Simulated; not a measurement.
**Be2C: lattice vibrations and screening**

Aim: for Be2C, relax the cell, relax to small forces and stress and compute the phonons at Γ and, if it has a gap, its response to an electric field.

Computed with an electronic-structure code (DFT PBEsol, scalar-relativistic, plane waves, PAW, unless a step's input says otherwise).

**What was measured.**

A printed reference work, data compilation reports, for a bulk crystal of Be2C: lattice constant a 4.339 Å.

How close the calculation comes is told below.

## (1) The starting structure

Symmetry: Fm-3m, No. 225, cubic system. Conventional cell: a = 4.330 Å, b = 4.330 Å, c = 4.330 Å, α = 90.00°, β = 90.00°, γ = 90.00°. Be (site symmetry -43m) has 4 C at 1.87 Å as nearest neighbours. Around C (site symmetry m-3m) lie 8 Be at 1.87 Å.

Coordinates:

```
CELL_PARAMETERS angstrom
0.00000 2.16500 2.16500
2.16500 0.00000 2.16500
2.16500 2.16500 0.00000
ATOMIC_POSITIONS crystal
Be 0.25000 0.25000 0.25000
Be 0.75000 0.75000 0.75000
C 0.00000 0.00000 0.00000
```

Source of the structure: the Crystallography Open Database.

## (2) Probe: one point at the start

Contents of input.yaml:

```yaml
crystal:
  lattice:
    - [0.0, 2.165, 2.165]
    - [2.165, 0.0, 2.165]
    - [2.165, 2.165, 0.0]
  atoms:
    - { symbol: Be, position: [0.25, 0.25, 0.25] }
    - { symbol: Be, position: [0.75, 0.75, 0.75] }
    - { symbol: C, position: [0.0, 0.0, 0.0] }
basis:
  ecutwfc: 420
kpoints:
  mp_grid: { grid: [8, 8, 8] }
hamiltonian:
  xc: pbesol
scf:
  occupations: { method: gaussian, width: 0.1 }
output:
  forces: true
  stress: true
  eigenvalues: true
```

On the command line:

```
> dft run input.yaml --threads 1 --pin off --max-ram 2560MiB --backend cpu --events-out ev --progress --plain --runs-dir out
```

Log, cut to the lines that bear on the results:

```text
[...]
SCF converged after 6 iterations
Free energy (F): -428.166073 eV
[...]
E sigma→0 (E₀):  -428.166073 eV
Fermi energy:    10.071785 eV
[...]
--- Forces (eV/Å), atoms counted from 1 ---
  atom   1  Be    -0.00000000     0.00000000     0.00000000
  atom   2  Be     0.00000000    -0.00000000    -0.00000000
  atom   3  C     -0.00000000     0.00000000    -0.00000000
[...]
--- Stress (GPa, compression-positive) ---
       -2.707220       0.000000       0.000000
       -0.000000      -2.707220      -0.000000
        0.000000      -0.000000      -2.707220
  P = ⅓ Tr σ = -2.7072 GPa (-27.072 kbar)
--- Band table (eV; the first three rows and the last of 29) ---
  k-point 0: bands = ["-5.4826", "9.5357", "9.5357", "9.5357", "13.6284", "13.6284", "13.6284", "16.2291"]
[...]
```

Run time: 1.1 s. Hardware: 1 thread of Intel Xeon Platinum 8488C (Sapphire Rapids), shared host; peak memory 0.32 GiB.

The probe gives pressure -2.7 GPa, largest force 0.00 eV/Å, gap on this mesh 1.07 eV. The gap decides the next run's mesh: 12×12×12 points and a smearing of 0.02 eV.

## (3) Full relaxation

input.yaml, as its differences from that of step 2:

```diff
@@ -12,3 +12,3 @@
 kpoints:
-  mp_grid: { grid: [8, 8, 8] }
+  mp_grid: { grid: [12, 12, 12] }
 hamiltonian:
@@ -16,3 +16,3 @@
 scf:
-  occupations: { method: gaussian, width: 0.1 }
+  occupations: { method: gaussian, width: 0.02 }
 output:
@@ -21 +21,6 @@
   eigenvalues: true
+relax:
+  adjacent_minimum: "off"
+  f_tol: 0.005
+  max_steps: 80
+  cell: { stress_tol: 0.05 }
```

On the command line:

```
> dft run input.yaml --threads 1 --pin off --max-ram 2560MiB --backend cpu --events-out ev --progress --plain --runs-dir out
```

Log:

```text
Warning: RAYON_NUM_THREADS=1 ignored (pool sized by the plan → 1); use --threads N
Engine: dft, x86_64-unknown-linux-gnu
Pseudopotentials: kind: paw
Pseudopotential: Be, paw, valence charge 2, recommended cutoff 420 eV (normal), Be.paw
Pseudopotential: C, paw, valence charge 4, recommended cutoff 420 eV (normal), C.paw
Functional definition: PBEsol
  exchange = pbesol_x
  correlation = pbesol_c
Crystal: 3 atoms, lattice volume = 20.296 Å³
Basis set: ecut = 420 eV, 411 PW (Γ), exchange–correlation on 48×48×48 points (8 copies of the dense FFT grid, shifted against one another)
Bands: 8, of which v1, the nominal top of the filled ones, is band 4 counted from 1 (3 counted from 0)
Symmetry: 48 space group operations
Space group: Fm-3m (ITA 225), of the structure as read, at distance tolerance 2.7e-5 Å
k-points: 72 of 1728
Non-local potential: Be, projectors of the file, l = 0: 2, l = 1: 2, l = 2: 1
Non-local potential: C, projectors of the file, l = 0: 2, l = 1: 2, l = 2: 1
PAW form: soft (Blöchl's): semilocal exchange-correlation on the pseudo side does not see the compensation charge
PAW frozen core: Be, regenerated for the run's functional, and the local potential with it (the file was generated under x = pbe(κ = 0.804, μ = 0.2195149727645171), c = pbe(β = 0.06672455060314922))
PAW frozen core: C, regenerated for the run's functional, and the local potential with it (the file was generated under x = pbe(κ = 0.804, μ = 0.2195149727645171), c = pbe(β = 0.06672455060314922))
PAW one-centre angular grid: Be, 110 points (default); XC on 64 Gauss nodes
PAW one-centre angular grid: C, 110 points (default); XC on 64 Gauss nodes
Initial density: superposition of atomic densities (neutral atoms: chi_scale 0, normalization atom), corrected by the library's trained network
Initial wavefunctions: pseudopotential atomic-orbital guess
Functional: x = pbesol(κ = 0.804, μ = 0.12345679012345678), c = pbesol(β = 0.046)
SCF iter   1: F=—  HF=-428.168864 eV  |F-HF|=—  |Δ(HF+E_count)|=         —  Δρ=5.30e-3  dr2=6.97e-3  ethr=1.77e-3  ⟨swp⟩=6.0  Hψ=4322  notcnv=0
preconditioner: auto → none  [insulator: Δε(μ)=1.008 eV  Ē_g=13.840 eV  σ=0.020 eV  W_gap=1.00  n_scr=0 (ndim 8)  ℏωp=23.3 eV  f_vac=0.000  D(μ)=0.00/eV (n_scr^D=0)  ε∞_Penn≈3.8]
SCF iter   2: F=—  HF=-428.166754 eV  |F-HF|=—  |Δ(HF+E_count)|=   2.11e-3  Δρ=1.35e-3  dr2=2.77e-4  ethr=8.71e-5  ⟨swp⟩=2.3  Hψ=1522  notcnv=0
SCF iter   3: F=—  HF=-428.166634 eV  |F-HF|=—  |Δ(HF+E_count)|=   1.20e-4  Δρ=4.22e-4  dr2=2.40e-5  ethr=3.47e-6  ⟨swp⟩=2.6  Hψ=835  notcnv=0
SCF iter   4: F=—  HF=-428.166591 eV  |F-HF|=—  |Δ(HF+E_count)|=   4.32e-5  Δρ=4.11e-5  dr2=1.42e-7  ethr=2.99e-7  ⟨swp⟩=2.0  Hψ=801  notcnv=0
iter 5 did not close the SCF: its close was put off for the readings that it lacked (scf_convergence_deferred on its scf_iter line)
SCF iter   5: F=-428.166590 eV  HF=-428.166590 eV  |F-HF|=1.68e-9  |Δ(HF+E_count)|=   1.69e-7  Δρ=3.48e-6  dr2=2.50e-9  ethr=1.77e-9  ⟨swp⟩=2.6  Hψ=884  notcnv=0
SCF iter   6: F=-428.166590 eV  HF=-428.166590 eV  |F-HF|=7.39e-13  |Δ(HF+E_count)|=  7.63e-10  Δρ=9.09e-8  dr2=1.27e-12  ethr=3.12e-11  ⟨swp⟩=1.3  Hψ=1720  notcnv=0
SCF 1 converged in 6 iterations: F = -428.166590 eV  dr2 = 1.27e-12
relax step   1: F+E_penalty+E_count = -428.16659039 eV  Δ(F+E_penalty+E_count) = +0.000e0 eV  max|allowed force component| = 2.467e-17 eV/Å  Δτ_max = 0.0000 Å  P = -2.697 GPa  Ω = 20.296 Å³  (6 SCF iters, dr2 threshold 1.00e-7 eV, accepted)
Crystal: 3 atoms, lattice volume = 20.173 Å³
Initial density: handed on by an earlier stage of this run
Initial wavefunctions: those handed on with the density
iter 1 solved again at ethr=2.75e-6 eV; its pass at ethr=3.10e-3 eV (dr2=2.20e-4 eV) is discarded
SCF iter   1: F=—  HF=-428.168489 eV  |F-HF|=—  |Δ(HF+E_count)|=         —  Δρ=9.30e-4  dr2=2.18e-4  ethr=2.75e-6  ⟨swp⟩=1.0  Hψ=4485  notcnv=0
preconditioner: auto → none  [insulator: Δε(μ)=1.086 eV  Ē_g=13.923 eV  σ=0.020 eV  W_gap=1.00  n_scr=0 (ndim 8)  ℏωp=23.4 eV  f_vac=0.000  D(μ)=0.00/eV (n_scr^D=0)  ε∞_Penn≈3.8]
SCF iter   2: F=—  HF=-428.168410 eV  |F-HF|=—  |Δ(HF+E_count)|=   7.93e-5  Δρ=2.82e-4  dr2=1.37e-5  ethr=2.72e-6  ⟨swp⟩=2.4  Hψ=820  notcnv=0
SCF iter   3: F=—  HF=-428.168407 eV  |F-HF|=—  |Δ(HF+E_count)|=   2.95e-6  Δρ=1.01e-4  dr2=1.98e-6  ethr=1.72e-7  ⟨swp⟩=2.4  Hψ=805  notcnv=0
SCF iter   4: F=-428.168406 eV  HF=-428.168406 eV  |F-HF|=2.13e-9  |Δ(HF+E_count)|=   1.07e-7  Δρ=1.21e-5  dr2=2.68e-8  ethr=3.75e-9  ⟨swp⟩=5.0  Hψ=2843  notcnv=0
SCF 2 converged in 4 iterations: F = -428.168406 eV  dr2 = 2.68e-8
relax step   2: F+E_penalty+E_count = -428.16840646 eV  Δ(F+E_penalty+E_count) = -1.816e-3 eV  max|allowed force component| = 7.093e-17 eV/Å  Δτ_max = 0.0000 Å  P = -1.478 GPa  Ω = 20.173 Å³  energy of the carried Pulay correction = +2.150e-4 eV  (4 SCF iters, dr2 threshold 3.00e-7 eV, accepted)
Crystal: 3 atoms, lattice volume = 20.026 Å³
Basis set: ecut = 420 eV, 387 PW (Γ), exchange–correlation on 48×48×48 points (8 copies of the dense FFT grid, shifted against one another)
iter 1 solved again at ethr=4.04e-6 eV; its pass at ethr=3.10e-3 eV (dr2=3.24e-4 eV) is discarded
SCF iter   1: F=—  HF=-428.169448 eV  |F-HF|=—  |Δ(HF+E_count)|=         —  Δρ=1.13e-3  dr2=3.21e-4  ethr=4.04e-6  ⟨swp⟩=1.0  Hψ=4481  notcnv=0
preconditioner: auto → none  [insulator: Δε(μ)=1.092 eV  Ē_g=13.994 eV  σ=0.020 eV  W_gap=1.00  n_scr=0 (ndim 8)  ℏωp=23.5 eV  f_vac=0.000  D(μ)=0.00/eV (n_scr^D=0)  ε∞_Penn≈3.8]
SCF iter   2: F=—  HF=-428.169359 eV  |F-HF|=—  |Δ(HF+E_count)|=   8.83e-5  Δρ=3.44e-4  dr2=2.00e-5  ethr=4.01e-6  ⟨swp⟩=2.4  Hψ=820  notcnv=0
SCF iter   3: F=—  HF=-428.169335 eV  |F-HF|=—  |Δ(HF+E_count)|=   2.45e-5  Δρ=1.25e-4  dr2=2.96e-6  ethr=2.50e-7  ⟨swp⟩=2.5  Hψ=811  notcnv=0
SCF iter   4: F=-428.169335 eV  HF=-428.169335 eV  |F-HF|=3.41e-9  |Δ(HF+E_count)|=   1.43e-7  Δρ=1.61e-5  dr2=4.67e-8  ethr=3.75e-9  ⟨swp⟩=3.0  Hψ=1988  notcnv=0
SCF 3 converged in 4 iterations: F = -428.169335 eV  dr2 = 4.67e-8
relax step   3: F+E_penalty+E_count = -428.16933473 eV  Δ(F+E_penalty+E_count) = -9.283e-4 eV  max|allowed force component| = 1.758e-16 eV/Å  Δτ_max = 0.0000 Å  P = +0.024 GPa  Ω = 20.026 Å³  energy of the carried Pulay correction = +4.738e-4 eV  (4 SCF iters, dr2 threshold 3.00e-7 eV, accepted)
Initial wavefunctions: pseudopotential atomic-orbital guess (no wavefunctions were taken with the density)
iter 1 solved again at ethr=1.36e-8 eV; its pass at ethr=3.10e-3 eV (dr2=1.09e-6 eV) is discarded
SCF iter   1: F=—  HF=-428.168883 eV  |F-HF|=—  |Δ(HF+E_count)|=         —  Δρ=5.80e-5  dr2=1.39e-7  ethr=1.36e-8  ⟨swp⟩=3.1  Hψ=6111  notcnv=0
preconditioner: auto → none  [insulator: Δε(μ)=1.078 eV  Ē_g=13.990 eV  σ=0.020 eV  W_gap=1.00  n_scr=0 (ndim 8)  ℏωp=23.5 eV  f_vac=0.000  D(μ)=0.00/eV (n_scr^D=0)  ε∞_Penn≈3.8]
SCF iter   2: F=—  HF=-428.168864 eV  |F-HF|=—  |Δ(HF+E_count)|=   1.95e-5  Δρ=2.81e-5  dr2=3.09e-8  ethr=1.73e-9  ⟨swp⟩=1.9  Hψ=757  notcnv=0
SCF iter   3: F=—  HF=-428.168864 eV  |F-HF|=—  |Δ(HF+E_count)|=   3.12e-8  Δρ=6.16e-6  dr2=5.23e-9  ethr=3.86e-10  ⟨swp⟩=2.0  Hψ=852  notcnv=0
SCF iter   4: F=-428.168864 eV  HF=-428.168864 eV  |F-HF|=9.89e-12  |Δ(HF+E_count)|=  8.81e-10  Δρ=6.52e-7  dr2=2.35e-11  ethr=1.00e-12  ⟨swp⟩=4.2  Hψ=2528  notcnv=0
SCF 4 converged in 4 iterations: F = -428.168864 eV  dr2 = 2.35e-11
relax step   4: F+E_penalty+E_count = -428.16886360 eV  Δ(F+E_penalty+E_count) = +4.711e-4 eV  max|allowed force component| = 1.881e-16 eV/Å  Δτ_max = 0.0000 Å  P = -0.012 GPa  Ω = 20.026 Å³  stress off target by 1.23e-2 GPa  SCF on the basis re-selected at this cell (its energy is not comparable with the rows above)  (4 SCF iters)
basis re-selected at this cell: Δ(F+E_penalty+E_count) = +4.711e-4 eV, ΔP = -0.036 GPa vs the last step (what re-selecting the basis moved, of the pressure what is left beyond the Pulay correction that the steps carried, after the strain that the cell walked since its last selection, with what the two solves' SCF thresholds leave and, on support functions, any second-order correction that the steps lacked; it is no measure of the basis error at this ecutwfc). This SCF's stress stands 1.23e-2 GPa from its target on what of the cell is left free (relax.cell.stress_tol is 5.00e-2 GPa) and its largest allowed force component is 1.88e-16 eV/Å (relax.f_tol is 5.00e-3 eV/Å): within both
SCF converged after 4 iterations
Free energy (F): -428.168864 eV
Harris-Foulkes:  -428.168864 eV  (|F-HF|=9.89e-12)
Internal energy: -428.168864 eV  (E = F + TS)
E sigma→0 (E₀):  -428.168864 eV
Fermi energy:    10.229796 eV
--- Per-component energies (eV) ---
  E_band       = 25.596152
  E_kinetic    = 135.755902
  E_local      = -86.313869  (includes V_loc(G=0)·N_el)
  E_nonlocal   = 35.432597
  E_hartree    = 26.928950
  E_xc         = -88.959063
  E_vxc        = -103.586387  (∫ρ·V_xc dr)
  E_paw        = -209.848998  (= ΣΔE_a)
  E_vpaw       = -9.549981  (= ΣTr[D̂ρ^β])
  E_aug_tail   = 0.000007  (compensation charges beyond the density's cutoff)
  E_ewald      = -241.204554
  E_core_change = 0.040163  (= ΣΔE_core)
  E_smearing   = -0.000000  (= −TS)
  E_closure    = -0.000000  (closes the sum)
  Σ components = -428.168864   (vs F -428.168864, Δ=0.00e0)
--- Forces (eV/Å), atoms counted from 1 ---
  atom   1  Be     0.00000000     0.00000000     0.00000000
  atom   2  Be    -0.00000000    -0.00000000    -0.00000000
  atom   3  C     -0.00000000     0.00000000    -0.00000000
  max |Σ_I F_I| component: 9.25e-17 eV/Å
--- Stress (GPa, compression-positive) ---
       -0.012285       0.000000      -0.000000
        0.000000      -0.012285      -0.000000
       -0.000000      -0.000000      -0.012285
  P = ⅓ Tr σ = -0.0123 GPa (-0.123 kbar)
--- Band table (eV; the first three rows and the last of 72) ---
  k-point 0: bands = ["-5.4255", "9.6910", "9.6910", "9.6910", "13.8078", "13.8078", "13.8078", "16.5310"]
  k-point 1: bands = ["-5.3138", "8.6975", "9.4657", "9.4657", "14.1351", "14.1351", "14.4657", "16.7848"]
  k-point 2: bands = ["-4.9813", "6.7969", "8.9860", "8.9860", "14.7924", "14.7924", "15.3441", "17.5039"]
  k-point 71: bands = ["-1.4257", "3.3102", "3.7265", "3.7265", "15.3596", "17.8831", "19.3028", "19.3028"]
--- Relaxed structure (3 steps of the walk, 3 accepted, 1 SCFs on fresh bases) ---
  F+E_penalty+E_count = -428.16886360 eV   max|allowed force component| = 1.881e-16 eV/Å   (the final SCF, on the basis selected at the relaxed cell)
  cell:  # Å, volume = 20.0262 Å³
    - [3.264222708573738e-35, 2.155376450201286, 2.155376450201286]
    - [2.155376450201286, 1.910764512335846e-34, 2.155376450201286]
    - [2.155376450201286, 2.155376450201286, 1.9824181815484405e-34]
  atoms:
    - { symbol: Be, position: [0.24999999999999997, 0.24999999999999997, 0.24999999999999997] }
    - { symbol: Be, position: [0.7499999999999999, 0.7499999999999999, 0.7499999999999999] }
    - { symbol: C, position: [2.0077214265006783e-35, -3.7220066445127957e-35, -2.733589942235539e-35] }
```

Run time: 6.2 s. Hardware: 1 thread of Intel Xeon Platinum 8488C (Sapphire Rapids), shared host; peak memory 0.35 GiB.

Relaxation path:

```
step  energy from step 1 (eV/cell)  largest force component (eV/Å)  pressure (GPa)  volume (Å³)
   1                        0.0000                          0.0000           -2.70        20.30
   2                       -0.0018                          0.0000           -1.48        20.17
   3                       -0.0027                          0.0000            0.02        20.03
   4                       -0.0023                          0.0000           -0.01        20.03
```

Step 1 is the start. Step 4 repeats the geometry before it on a plane-wave basis chosen anew for that cell, so its energy need not be comparable with the rows above.

Lengths and angles in the start's conventional setting:

|  | before | after | change |
| --- | --- | --- | --- |
| a (Å) | 4.330 | 4.311 | -0.4 % |
| b (Å) | 4.330 | 4.311 | -0.4 % |
| c (Å) | 4.330 | 4.311 | -0.4 % |
| volume (Å³/atom) | 6.77 | 6.68 | -1.3 % |
| shortest distance (Å) | 1.875 | 1.867 | -0.4 % |
| space group (0.01 Å) | Fm-3m | Fm-3m | same |

Forces and stress were held to the start's 48 operations: a distortion of lower symmetry was not tested.

## (4) Relaxing to 0.001 eV/Å

Response runs need a geometry at rest under their own mesh and occupations; hence this stricter relaxation.

Contents of input.yaml:

```yaml
crystal:
  lattice:
    - [0.0, 2.1553764502, 2.1553764502]
    - [2.1553764502, 0.0, 2.1553764502]
    - [2.1553764502, 2.1553764502, 0.0]
  atoms:
    - { symbol: Be, position: [0.25, 0.25, 0.25] }
    - { symbol: Be, position: [0.75, 0.75, 0.75] }
    - { symbol: C, position: [0.0, 0.0, 0.0] }
basis:
  ecutwfc: 420
kpoints:
  mp_grid: { grid: [12, 12, 12] }
hamiltonian:
  xc: pbesol
scf:
  occupations: { method: fixed }
output:
  forces: true
  stress: true
  eigenvalues: true
relax:
  adjacent_minimum: "off"
  f_tol: 0.001
  max_steps: 60
  cell: { stress_tol: 0.01 }
```

On the command line:

```
> dft run input.yaml --threads 1 --pin off --max-ram 2560MiB --backend cpu --events-out ev --progress --plain --runs-dir out
```

Log, cut to the lines that bear on the results:

```text
Warning: RAYON_NUM_THREADS=1 ignored (pool sized by the plan → 1); use --threads N
[...]
[... 4 set-up lines as earlier in the session ...]
[...]
Crystal: 3 atoms, lattice volume = 20.026 Å³
Basis set: ecut = 420 eV, 387 PW (Γ), exchange–correlation on 48×48×48 points (8 copies of the dense FFT grid, shifted against one another)
Bands: 8, of which v1, the nominal top of the filled ones, is band 4 counted from 1 (3 counted from 0)
[... 2 set-up lines as earlier in the session ...]
k-points: 72 of 1728
[...]
SCF iter   1: F=—  HF=-428.171067 eV  |F-HF|=—  |Δ(HF+E_count)|=         —  Δρ=5.27e-3  dr2=6.74e-3  ethr=1.77e-3  ⟨swp⟩=4.4  Hψ=3848  notcnv=0  defer=79
[...]
--- Stress (GPa, compression-positive) ---
       -0.006806      -0.000000      -0.000000
       -0.000000      -0.006806      -0.000000
       -0.000000      -0.000000      -0.006806
  P = ⅓ Tr σ = -0.0068 GPa (-0.068 kbar)
--- Band table (eV; the first three rows and the last of 72) ---
  k-point 0: bands = ["-5.4253", "9.6913", "9.6913", "9.6913", "13.8082", "13.8082", "13.8082", "16.5316"]
[...]
--- Relaxed structure (2 steps of the walk, 2 accepted, 1 SCFs on fresh bases) ---
  F+E_penalty+E_count = -428.16886458 eV   max|allowed force component| = 1.049e-16 eV/Å   (the final SCF, on the basis selected at the relaxed cell)
  cell:  # Å, volume = 20.0257 Å³
    - [-9.394592185651245e-35, 2.155357359701999, 2.155357359701999]
    - [2.155357359701999, -4.4584505287836414e-35, 2.155357359701999]
    - [2.155357359701999, 2.155357359701999, -2.388455640419808e-35]
  atoms:
    - { symbol: Be, position: [0.25, 0.25, 0.25] }
    - { symbol: Be, position: [0.75, 0.75, 0.75] }
    - { symbol: C, position: [1.1557160419214514e-35, -9.850734048592235e-36, -1.062638239887509e-35] }
```

Wall time 4.3 s (1 thread of Intel Xeon Platinum 8488C (Sapphire Rapids), shared host); peak memory 0.34 GiB.

The steps of the relaxation:

| step | energy from step 1 (eV/cell) | largest force component (eV/Å) | pressure (GPa) | volume (Å³) |
| --- | --- | --- | --- | --- |
| 1 | 0.0000 | 0.0000 | -0.01 | 20.03 |
| 2 | 0.0000 | 0.0000 | -0.01 | 20.03 |
| 3 | 0.0000 | 0.0000 | -0.01 | 20.03 |

Step 1 is the start. Step 3 repeats the geometry before it on a plane-wave basis chosen anew for that cell, so its energy need not be comparable with the rows above.

Lengths and angles in the start's conventional setting:

|  | before | after | change |
| --- | --- | --- | --- |
| a (Å) | 4.311 | 4.311 | 0.0 % |
| b (Å) | 4.311 | 4.311 | 0.0 % |
| c (Å) | 4.311 | 4.311 | 0.0 % |
| volume (Å³/atom) | 6.68 | 6.68 | 0.0 % |
| shortest distance (Å) | 1.867 | 1.867 | 0.0 % |
| space group (0.01 Å) | Fm-3m | Fm-3m | same |

Forces and stress were held to the start's 48 operations: a distortion of lower symmetry was not tested.

[end of part 1 of 2]
